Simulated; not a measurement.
# Pt12CSO: reference runs

Aim: a first look at Pt12CSO with PBE, on the cell as given.

Program: an electronic-structure code. These are calculated values, not measurements. Logs are shortened: lines on timing, memory, paths and dates and some standing lists are left out, and cuts for length are marked.

### 1 The cell of the first run

The cell holds a slab with vacuum, 15 atoms: a = 5.538 Å, b = 5.538 Å, c = 24.013 Å, α = 90.00°, β = 90.00°, γ = 120.00°.

### 2 Single point, PBE

Contents of input.yaml:

```yaml
crystal:
  lattice:
    - [5.5377774675, 0.0, 0.0]
    - [-2.7688887338, 4.7958559674, 0.0]
    - [0.0, 0.0, 24.0126763682]
  atoms:
    - { symbol: Pt, position: [0.3333333333, 0.1666666667, 0.3331573656] }
    - { symbol: Pt, position: [0.3333333333, 0.6666666667, 0.3331573656] }
    - { symbol: Pt, position: [0.8333333333, 0.1666666667, 0.3331573656] }
    - { symbol: Pt, position: [0.8333333333, 0.6666666667, 0.3331573656] }
    - { symbol: Pt, position: [0.6666666667, 0.3333333333, 0.4273071451] }
    - { symbol: Pt, position: [0.6666666667, 0.8333333333, 0.4273071451] }
    - { symbol: Pt, position: [0.1666666667, 0.3333333333, 0.4273071451] }
    - { symbol: Pt, position: [0.1666666667, 0.8333333333, 0.4273071451] }
    - { symbol: Pt, position: [0.0, 0.5, 0.5214569245] }
    - { symbol: Pt, position: [0.0, 0.0, 0.5214569245] }
    - { symbol: Pt, position: [0.5, 0.5, 0.5214569245] }
    - { symbol: Pt, position: [0.5, 0.0, 0.5214569245] }
    - { symbol: O, position: [0.5, 0.0, 0.6205712408] }
    - { symbol: C, position: [0.3224335107, 0.0235053581, 0.647544494] }
    - { symbol: S, position: [0.0912315899, 0.0541304252, 0.6826676093] }
hamiltonian:
  xc: pbe
  pseudopotentials: { kind: paw }
kpoints:
  mp_grid: { grid: [6, 6, 1] }
scf:
  occupations: { method: fermi_dirac, width: 0.05 }
output:
  forces: true
  eigenvalues: true
efield:
  axis: 3
  dipole_correction: true
  ramp_width: 0.04
```

Potentials or basis: built-in PAW.

On the command line:

```bash
> dft run input.yaml --threads 4 --pin off --max-ram 11264MiB --backend cpu --events-out ev --progress --plain --runs-dir out
```

The log of the run:

```text
Warning: RAYON_NUM_THREADS=4 ignored (pool sized by the plan → 4); use --threads N
Engine: dft, aarch64-unknown-linux-gnu
Pseudopotentials: kind: paw
[... 90 lines left out ...]
  k-point 1: bands = ["-94.8169", "-94.7990", "-94.7946", "-94.7923", "-94.5398", "-94.3411", "-94.3227", "-94.3194", "-94.3175", "-94.3054", "-94.2914", "-94.2856", "-49.2350", "-49.2247", "-49.2151", "-49.0981", "-49.0634", "-49.0587", "-49.0527", "-48.9779", "-48.9718", "-48.9533", "-48.8918", "-48.8898", "-48.8800", "-48.8725", "-48.8209", "-48.8084", "-48.8026", "-48.7842", "-48.6437", "-48.6261", "-48.6104", "-48.5823", "-48.5810", "-48.5621", "-48.5454", "-48.5053", "-48.5031", "-48.4875", "-48.4842", "-48.3469", "-48.3177", "-48.3114", "-48.3082", "-48.2928", "-48.2757", "-48.2673", "-19.4778", "-12.0373", "-5.8811", "-5.3633", "-3.7788", "-3.4406", "-3.1537", "-3.0646", "-2.9943", "-2.9251", "-2.8053", "-2.7908", "-2.6455", "-2.5732", "-2.5569", "-2.2011", "-2.1580", "-2.1535", "-1.9603", "-1.8626", "-1.8494", "-0.6039", "-0.5968", "-0.5471", "-0.1614", "-0.1147", "-0.0947", "-0.0906", "-0.0430", "0.0960", "0.2327", "0.2431", "0.3698", "0.4832", "0.5496", "0.5739", "0.6201", "0.6392", "0.7401", "0.8430", "1.0143", "1.1212", "1.1903", "1.9162", "1.9227", "2.0139", "2.0687", "2.1237", "2.2085", "2.2360", "2.2462", "2.3494", "2.9061", "2.9355", "2.9606", "2.9751", "3.1949", "3.2943", "3.2980", "3.3796", "3.4944", "3.5011", "3.6260", "3.6366", "3.6393", "3.6634", "3.7163", "3.8707", "3.9408", "3.9821", "3.9846", "4.0154", "4.6067", "5.4351", "5.4701", "5.4892", "5.6998", "5.9035", "6.2847", "6.3395", "7.1228", "7.3396", "7.7655", "7.8658", "8.3161", "8.8841", "9.3068", "9.6518", "9.7664", "9.9208", "10.1329", "10.1775"]
  k-point 2: bands = ["-94.8128", "-94.8022", "-94.7946", "-94.7933", "-94.5396", "-94.3371", "-94.3254", "-94.3206", "-94.3175", "-94.3028", "-94.2943", "-94.2856", "-49.2005", "-49.1913", "-49.1497", "-49.0862", "-49.0633", "-49.0534", "-49.0485", "-49.0129", "-49.0058", "-48.9618", "-48.9370", "-48.8902", "-48.8707", "-48.8390", "-48.7861", "-48.7821", "-48.7588", "-48.7409", "-48.6546", "-48.6416", "-48.6148", "-48.6131", "-48.6068", "-48.5697", "-48.5642", "-48.5578", "-48.5457", "-48.5013", "-48.4984", "-48.3392", "-48.3203", "-48.3126", "-48.3072", "-48.2907", "-48.2798", "-48.2676", "-19.4775", "-12.0356", "-5.8578", "-4.7131", "-3.6614", "-3.1699", "-3.0900", "-3.0041", "-2.8260", "-2.5346", "-2.4473", "-2.3192", "-2.3104", "-2.1764", "-2.1710", "-2.0353", "-1.8343", "-1.8326", "-1.6177", "-1.2448", "-1.2300", "-0.6702", "-0.6561", "-0.6306", "-0.4513", "-0.4087", "-0.1921", "-0.1404", "-0.0396", "0.0177", "0.1878", "0.2138", "0.3807", "0.4643", "0.5791", "0.6395", "0.7099", "0.7159", "0.7456", "0.7706", "0.7883", "0.8767", "1.3537", "1.3665", "1.3876", "1.3977", "1.4918", "1.5818", "1.5854", "1.7273", "1.8862", "1.9120", "1.9142", "2.0447", "2.1156", "2.5783", "2.5818", "2.5892", "2.7834", "2.8380", "2.8826", "2.9743", "3.0020", "3.1022", "3.2378", "3.4763", "3.5362", "3.5940", "3.6664", "3.7379", "3.9340", "3.9368", "4.6668", "5.6928", "5.7985", "5.8149", "5.8954", "6.3055", "6.6213", "6.7048", "6.8743", "7.5780", "8.5164", "8.6126", "8.8346", "9.4060", "9.7150", "9.9320", "10.1647", "10.1852", "10.2760", "10.6154"]
  k-point 19: bands = ["-94.8097", "-94.8034", "-94.7981", "-94.7918", "-94.5396", "-94.3332", "-94.3293", "-94.3204", "-94.3178", "-94.3030", "-94.2912", "-94.2884", "-49.1791", "-49.1658", "-49.0767", "-49.0690", "-49.0583", "-49.0570", "-49.0548", "-49.0427", "-49.0324", "-49.0323", "-48.9185", "-48.9071", "-48.8590", "-48.8082", "-48.7692", "-48.7638", "-48.7417", "-48.6617", "-48.6585", "-48.6437", "-48.6362", "-48.6357", "-48.6317", "-48.6277", "-48.6118", "-48.5549", "-48.5261", "-48.5211", "-48.5086", "-48.3326", "-48.3255", "-48.3116", "-48.3074", "-48.2918", "-48.2753", "-48.2720", "-19.4762", "-12.0512", "-5.7507", "-3.8711", "-3.8133", "-3.5710", "-3.2954", "-2.9596", "-2.4014", "-2.3726", "-2.0076", "-1.9971", "-1.9846", "-1.9809", "-1.9328", "-1.9277", "-1.4077", "-1.4053", "-1.1473", "-1.1185", "-0.9947", "-0.9818", "-0.6454", "-0.6399", "-0.6364", "-0.6283", "-0.4217", "-0.3907", "0.0321", "0.0566", "0.3442", "0.3708", "0.3882", "0.4171", "0.4582", "0.5555", "0.6403", "0.7050", "0.7627", "0.7844", "0.7887", "0.7999", "0.8390", "0.8909", "0.9140", "0.9169", "1.0112", "1.0338", "1.5152", "1.5252", "1.8138", "1.8615", "1.9085", "1.9442", "2.0887", "2.0940", "2.1547", "2.1889", "2.3544", "2.3606", "2.8030", "2.8282", "2.8457", "2.8771", "3.0175", "3.1791", "3.5354", "3.5707", "3.6726", "3.7112", "3.9551", "3.9599", "5.3229", "5.4332", "5.7132", "5.8367", "5.9024", "5.9537", "6.7648", "6.7837", "7.8117", "8.1727", "8.4477", "8.6825", "8.8897", "9.1119", "9.3873", "9.9276", "10.2611", "10.5988", "10.7357", "11.1324"]
```

Run time: 54 s. Hardware: 4 threads of Arm Neoverse V2, shared host; peak memory 2.6 GiB.

Results:

```
Free energy                     : -151990.2694 eV
Largest force                   : 4.911 eV/Å
Band gap on the k mesh          : none (metal or under the smearing width)
Work function of the upper face : 4.41 eV
Work function of the lower face : 5.78 eV
Dipole across the slab          : 0.201 e·Å
```

Forces on the atoms (eV/Å):
```
Pt  -0.013  0.009 -0.543
Pt   0.000 -0.013 -0.540
Pt   0.012  0.007 -0.540
Pt  -0.003  0.000 -0.572
Pt   0.000 -0.009 -0.082
Pt  -0.012  0.004 -0.096
Pt   0.000 -0.003  0.049
Pt   0.000  0.004 -0.089
Pt   0.011 -0.022  0.446
Pt  -0.012  0.018  0.453
Pt  -0.020  0.005  0.441
Pt   0.059  0.000  0.251
O   -3.848  0.408  3.024
C    1.859 -0.196 -1.002
S    1.965 -0.213 -1.200
```

The run has no spin-orbit coupling, so splittings on Pt are missing.
